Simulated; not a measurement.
# How SiNi2O4 converges under different mixers and occupations

SiNi2O4 is taken as an experimental structure (space group Fd-3m), 14 atoms in the cell. Source: COD entry 9000728; the sample's temperature and pressure aren't taken into account, and it need not be the stable phase.

```
Ni Si O
1.0
     0.00000    4.02210    4.02210
     4.02210    0.00000    4.02210
     4.02210    4.02210    0.00000
Ni Si O
4 2 8
Direct
  0.12500 0.12500 0.12500
  0.62500 0.12500 0.12500
  0.12500 0.12500 0.62500
  0.12500 0.62500 0.12500
  0.75000 0.75000 0.75000
  0.50000 0.50000 0.50000
  0.86890 0.86890 0.86890
  0.85670 0.38110 0.38110
  0.86890 0.86890 0.39330
  0.38110 0.85670 0.38110
  0.39330 0.86890 0.86890
  0.38110 0.38110 0.38110
  0.86890 0.39330 0.86890
  0.38110 0.38110 0.85670
```

Site labels below count the atoms in this order, from 1.

All numbers below come from DFT, PBE+U, PAW, plane waves, scalar-relativistic (development build ahead of 0.2.0).

```
Hubbard term (Dudarev form) : U − J = 5.4 eV on Ni d, on Löwdin-orthonormalised all-electron atomic orbitals
Plane-wave cutoff           : 420 eV
k-point mesh                : 3×3×3 (Γ-centred)
Occupations                 : Fermi–Dirac smearing, 0.02 eV
Valence electrons           : 128
Spin                        : collinear, starting moments Ni1 2.00, Ni2 2.00, Ni3 2.00, Ni4 2.00 μB
```

The total moment includes the space between the atomic spheres.

The starting density is a sum of atomic densities. β is the mixing step of the charge; the magnetisation has a step of its own, which the program sets unless it is named.

A static U favours moments and orbital order; the result depends on U and need not be the measured state. Only one magnetic start was run, with no search, so the state need not be the lowest.

Launched as:
```sh
dft run input.yaml --threads 2 --pin off --max-ram 5120MiB --backend cpu --events-out ev --progress --plain --runs-dir out
```

Machine: 2 threads of Arm Neoverse V1, on a shared host.

One run per row. The search for lower states is off throughout, and rows that name a mixer don't switch to direct minimisation unless they say so. “A, then B” is a new run with the settings A changed by B. Counts include iterations that the program adds to test a close or to solve more bands, and some failed runs stop two short of their limit.

| settings | iteration limit | outcome | wall time (s) | result against the default run |
| --- | --- | --- | --- | --- |
| default SCF settings | default | converged in 13 iterations | 6.2 | reference |
| Broyden, β 0.4, magnetisation mixing 0.4 | 80 | converged in 14 iterations | 6.5 | the same free energy |
| Fermi–Dirac width 0.003 eV, no switch to direct minimisation | 80 | converged in 13 iterations | 6.3 | free energy unchanged, zero-width estimate unchanged |
| misspelt key scf.mixing.betta | default | input refused | 0.03 | YAML parse error: error: line 34 column 13: unknown field `betta`, expected one of algorithm, preconditioner, beta, beta_mag, beta_mag_transverse, tau, ndim, q_tf, eps_inf, rho_ref, vacuum_switching, restart, globalisation, [...] |
| Broyden, β 0.5, history 3, no preconditioner | 80 | converged in 20 iterations | 9.5 | the same free energy |
| Broyden, β 0.4, magnetisation mixing 2.0 | 80 | converged in 19 iterations | 7.9 | the same free energy |
| linear mixing, β 0.5, no preconditioner | 80 | not converged after 80 iterations | 170 | cycles |
| linear mixing, β 0.5, no preconditioner, then Kerker preconditioner added | 80 | not converged after 80 iterations | 31 | stalls |
| linear mixing, β 0.5, no preconditioner, then β lowered to 0.125 | 80 | not converged after 80 iterations | 18 | slow |
| linear mixing, β 0.5, no preconditioner, then a switch to direct minimisation allowed after 20 iterations, with a limit of 80 | 80 | converged in 60 iterations | 160 | the same free energy |
| linear mixing, β 0.5, no preconditioner, then mixing history raised to 8 | 80 | converged in 17 iterations | 8.1 | the same free energy |
| k-point mesh 2x2x2 | 80 | converged in 13 iterations | 4.2 | free energy shifted by +7.3 meV/atom, forces change by up to 0.020 eV/Å |
| Fermi–Dirac width 0.01 eV, no switch to direct minimisation | 80 | converged in 13 iterations | 6.2 | free energy unchanged, zero-width estimate unchanged |
| cutoff 250 eV | 80 | converged in 12 iterations | 3.2 | free energy shifted by +1769 meV/atom, so these numbers say nothing of the material, forces change by up to 0.815 eV/Å, pressure 3.7 GPa against 9.1 |
| density-residual threshold 1e-2 eV | default | converged in 8 iterations | 4.8 | a free energy 0.2 meV/atom higher, forces change by up to 0.003 eV/Å |

With the default settings (MSR1 mixing, preconditioner Resta) the run converges, ferromagnetic, site moments Ni1 1.69, Ni2 1.69, Ni3 1.69, Ni4 1.69 μB, total 8.00 μB per cell, a gap of 3.18 eV on the k-mesh. At the default threshold and band count the same state takes 13 iterations at best (“default SCF settings”) and 60 at worst (“linear mixing, β 0.5, no preconditioner, then a switch to direct minimisation allowed after 20 iterations, with a limit of 80”). 4 of 15 runs gave no result.
